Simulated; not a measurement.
Computed with DFT PBEsol, scalar-relativistic, plane waves, PAW. Settings: cutoff 420 eV, Γ-centred meshes no coarser than 0.19 Å⁻¹ for metals and 0.3 Å⁻¹ for insulators (2π included), Gaussian smearing.

Temperature and zero-point effects are left out. Larger cells and other orderings weren't all tried, so the list isn't exhaustive. For metals, differences of a few meV/atom aren't resolved. No run is spin-polarised.

**Question.** Order these relaxed structures of Sc₃InN by energy, lowest first, with the energy over the lowest of them.
A.

```cif
data_structure
_symmetry_space_group_name_H-M 'P2_1/m'
_symmetry_Int_Tables_number 11
_cell_length_a 4.8094
_cell_length_b 6.3431
_cell_length_c 7.3623
_cell_angle_alpha 90.000
_cell_angle_beta 106.422
_cell_angle_gamma 90.000
_cell_volume 215.44
loop_
_atom_site_label
_atom_site_type_symbol
_atom_site_symmetry_multiplicity
_atom_site_Wyckoff_symbol
_atom_site_fract_x
_atom_site_fract_y
_atom_site_fract_z
_atom_site_occupancy
Sc1 Sc 4 f 0.18793 0.00328 0.34094 1
Sc2 Sc 2 e 0.61788 0.25000 0.12199 1
In1 In 2 e 0.33631 0.25000 0.71598 1
N1 N 2 e 0.05078 0.25000 0.17607 1
```

B.

```cif
data_structure
_symmetry_space_group_name_H-M 'Pm-3m'
_symmetry_Int_Tables_number 221
_cell_length_a 4.4156
_cell_length_b 4.4156
_cell_length_c 4.4156
_cell_angle_alpha 90.000
_cell_angle_beta 90.000
_cell_angle_gamma 90.000
_cell_volume 86.09
loop_
_atom_site_label
_atom_site_type_symbol
_atom_site_symmetry_multiplicity
_atom_site_Wyckoff_symbol
_atom_site_fract_x
_atom_site_fract_y
_atom_site_fract_z
_atom_site_occupancy
Sc1 Sc 3 c 0.50000 0.50000 0.00000 1
In1 In 1 a 0.00000 0.00000 0.00000 1
N1 N 1 b 0.50000 0.50000 0.50000 1
```

C.

```cif
data_structure
_symmetry_space_group_name_H-M 'P6_3/mmc'
_symmetry_Int_Tables_number 194
_cell_length_a 6.2401
_cell_length_b 6.2401
_cell_length_c 5.3238
_cell_angle_alpha 90.000
_cell_angle_beta 90.000
_cell_angle_gamma 120.000
_cell_volume 179.53
loop_
_atom_site_label
_atom_site_type_symbol
_atom_site_symmetry_multiplicity
_atom_site_Wyckoff_symbol
_atom_site_fract_x
_atom_site_fract_y
_atom_site_fract_z
_atom_site_occupancy
Sc1 Sc 6 h 0.15872 0.31743 0.25000 1
In1 In 2 d 0.33333 0.66667 0.75000 1
N1 N 2 a 0.00000 0.00000 0.50000 1
```

**Answer.** B (0 meV/atom), C (106 meV/atom), A (602 meV/atom).

Wall times, where recorded: PBEsol relaxation (2 atoms), 24 s; PBEsol cell relaxation (7 runs), 18 s to 10 min each. They ran on one thread of Arm Neoverse V1 or Arm Neoverse V2 (where recorded). Launch command of the longest: `dft run input.yaml --threads 1 --pin off --max-ram 2560MiB --backend cpu --events-out ev --progress --plain --runs-dir out`. This isn't a like-for-like benchmark. Some hosts were shared, so the times are rough. The program was a development build.
